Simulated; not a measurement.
An input for Si₃Bi₄O₁₂

```yaml
crystal:
  lattice:
    - [-5.1339432084, 5.1339432084, 5.1339432084]
    - [5.1339432084, -5.1339432084, 5.1339432084]
    - [5.1339432084, 5.1339432084, -5.1339432084]
  atoms:
    - { symbol: Si, position: [0.625, 0.375, 0.25] }
    - { symbol: Si, position: [0.375, 0.25, 0.625] }
    - { symbol: Si, position: [0.25, 0.625, 0.375] }
    - { symbol: Si, position: [0.875, 0.125, 0.75] }
    - { symbol: Si, position: [0.75, 0.875, 0.125] }
    - { symbol: Si, position: [0.125, 0.75, 0.875] }
    - { symbol: Bi, position: [0.5, 0.0, 0.3366753] }
    - { symbol: Bi, position: [0.3366753, 0.5, 0.0] }
    - { symbol: Bi, position: [0.8366753, 0.5, 0.0] }
    - { symbol: Bi, position: [0.6633247, 0.6633247, 0.6633247] }
    - { symbol: Bi, position: [0.0, 0.8366753, 0.5] }
    - { symbol: Bi, position: [0.0, 0.3366753, 0.5] }
    - { symbol: Bi, position: [0.5, 0.0, 0.8366753] }
    - { symbol: Bi, position: [0.1633247, 0.1633247, 0.1633247] }
    - { symbol: O, position: [0.34826775, 0.19125049, 0.41937367] }
    - { symbol: O, position: [0.91937367, 0.69125049, 0.84826775] }
    - { symbol: O, position: [0.08062633, 0.27187682, 0.92889408] }
    - { symbol: O, position: [0.84826775, 0.91937367, 0.69125049] }
    - { symbol: O, position: [0.92889408, 0.08062633, 0.27187682] }
    - { symbol: O, position: [0.69125049, 0.84826775, 0.91937367] }
    - { symbol: O, position: [0.58062633, 0.42889408, 0.77187682] }
    - { symbol: O, position: [0.80874951, 0.72812318, 0.15701726] }
    - { symbol: O, position: [0.15173225, 0.57110592, 0.84298274] }
    - { symbol: O, position: [0.34298274, 0.07110592, 0.65173225] }
    - { symbol: O, position: [0.27187682, 0.92889408, 0.08062633] }
    - { symbol: O, position: [0.30874951, 0.65701726, 0.22812318] }
    - { symbol: O, position: [0.77187682, 0.58062633, 0.42889408] }
    - { symbol: O, position: [0.15701726, 0.80874951, 0.72812318] }
    - { symbol: O, position: [0.42889408, 0.77187682, 0.58062633] }
    - { symbol: O, position: [0.65173225, 0.34298274, 0.07110592] }
    - { symbol: O, position: [0.07110592, 0.65173225, 0.34298274] }
    - { symbol: O, position: [0.57110592, 0.84298274, 0.15173225] }
    - { symbol: O, position: [0.19125049, 0.41937367, 0.34826775] }
    - { symbol: O, position: [0.72812318, 0.15701726, 0.80874951] }
    - { symbol: O, position: [0.22812318, 0.30874951, 0.65701726] }
    - { symbol: O, position: [0.65701726, 0.22812318, 0.30874951] }
    - { symbol: O, position: [0.41937367, 0.34826775, 0.19125049] }
    - { symbol: O, position: [0.84298274, 0.15173225, 0.57110592] }
kpoints:
  mp_grid: { grid: [3, 3, 3] }
scf:
  occupations: { method: fermi_dirac, width: 0.02 }
  max_iter: 80
hamiltonian:
  xc: pbe
  pseudopotentials: { kind: nc }
output:
  forces: true
  stress: true
  populations: true
  efg:
    quadrupole_moments_barn: { Bi: -0.516, O: -0.02558 }
    contact_densities: true
magnetization:
  spin_polarized: true
  spin_orbit: true
```

```sh
dft run input.yaml --threads 1 --pin off --max-ram 2560MiB --backend cpu --events-out ev --progress --plain --runs-dir out
```

(1) What happens when this input is run?

Answers

(1) The input was rejected before any iteration. The input holds spin-orbit coupling on scalar files. The program says:

```
Error: 3 input errors — fix all and re-run
  1. inconsistent input (magnetization.spin_orbit, magnetization.noncollinear): true requires noncollinear: true — spin–orbit coupling acts on 2-spinor wavefunctions; set both flags
  2. inconsistent input (magnetization.spin_orbit, hamiltonian.pseudopotentials.kind): true requires a fully-relativistic hamiltonian.pseudopotentials.kind (nc_fr or paw_fr), or kind: all_electron without datasets and paw, which then solves Dirac's equation on LAPW. paw_fr resolves this project's PAW files (source: dft) by j as it reads them
```

Against a sound input the change was `magnetization`: not typed → {spin_polarized: true, spin_orbit: true}; `hamiltonian.pseudopotentials`: {kind: paw} → {kind: nc}; `scf.max_iter`: not typed → 80.

With the sound settings the run converges and gives V_zz (10²¹ V/m²) Si 0.47 (η 0.00), Bi -30.8 (η 0.00), O 6.48 (η 0.85). At this cell the principal stresses reach 5 GPa in size with PBE, which can matter for small gradients. Spin–orbit coupling is left out, which by the program's warning shifts gradients at and beside heavy atoms such as Bi by some per cent, and by up to a factor of two.
